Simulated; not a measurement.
# SeO₂ — ¹⁷O NMR of the central transition

Cell: a Materials Project structure (computed, not necessarily an observed phase), taken as it stands.

Space group Pbam (No. 55); a = 8.6763, b = 8.7726, c = 5.2078 Å.

| site | Wyckoff | site symmetry | x | y | z |
| --- | --- | --- | --- | --- | --- |
| Se1 | 4g | ..m | 0.7812 | 0.8644 | 0.0000 |
| Se3 | 4h | ..m | 0.8773 | 0.2133 | 0.5000 |
| O9 | 4h | ..m | 0.0651 | 0.1829 | 0.5000 |
| O10 | 4g | ..m | 0.6791 | 0.5477 | 0.0000 |
| O11 | 8i | 1 | 0.8699 | 0.3605 | 0.2498 |

One atom of each set is listed.

The numbers come from a DFT calculation (PBE, plane waves and PAW, scalar-relativistic, 420 eV cutoff, Γ-centred 3×3×4 k-points, Fermi–Dirac smearing 0.02 eV).

¹⁷O has I = 5/2 and Q = -25.58 mb (Pyykkö 2018); at 18.8 T its Larmor frequency is ν₀ = 108.6 MHz. Only the quadrupole interaction is simulated: positions count from each site's isotropic chemical shift, and J coupling is left out, as are shift anisotropy and dipolar coupling, which fast spinning averages.

Q: Give C_Q, η, the quadrupolar product P_Q = |C_Q|(1 + η²/3)^½, the second-order isotropic shift and the breadth of the pattern (fast magic-angle spinning) for each O site.

A: 

```csv
site,first shell,C_Q (MHz),η,P_Q (MHz),δ_QIS (ppm),breadth (kHz)
O9,1 Se at 1.65 Å,-8.31,0.25,8.40,-35.9,8.88
O10,1 Se at 1.64 Å,-8.30,0.24,8.38,-35.8,8.84
O11,"2 Se at 1.84–1.85 Å, angle 123°",-9.00,0.90,10.2,-52.5,12.7
```

δ_QIS = −(ν_Q²/30ν₀²)[I(I+1) − 3/4](1 + η²/3) × 10⁶ ppm with ν_Q = 3|C_Q|/[2I(2I−1)]; it falls as 1/B₀² in ppm, and the breadth as 1/B₀ in kHz.

The broadest static pattern spans 43 kHz. The table holds for spinning faster than that; slower spinning leaves sidebands.

At O9 and O10 V_zz points along its bond to Se (within 5°) in each case.

The largest force is 0.3 eV/Å, so the atoms aren't at the calculated equilibrium and relaxing them would move these values.

The run behind this (24 atoms in its input) took 86 s (wall time) on one thread of Arm Neoverse V1. Launch command: `dft run input.yaml --threads 1 --pin off --max-ram 2560MiB --backend cpu --events-out ev --progress --plain --runs-dir out`. The host was shared, so the time is rough. The program was a development build.
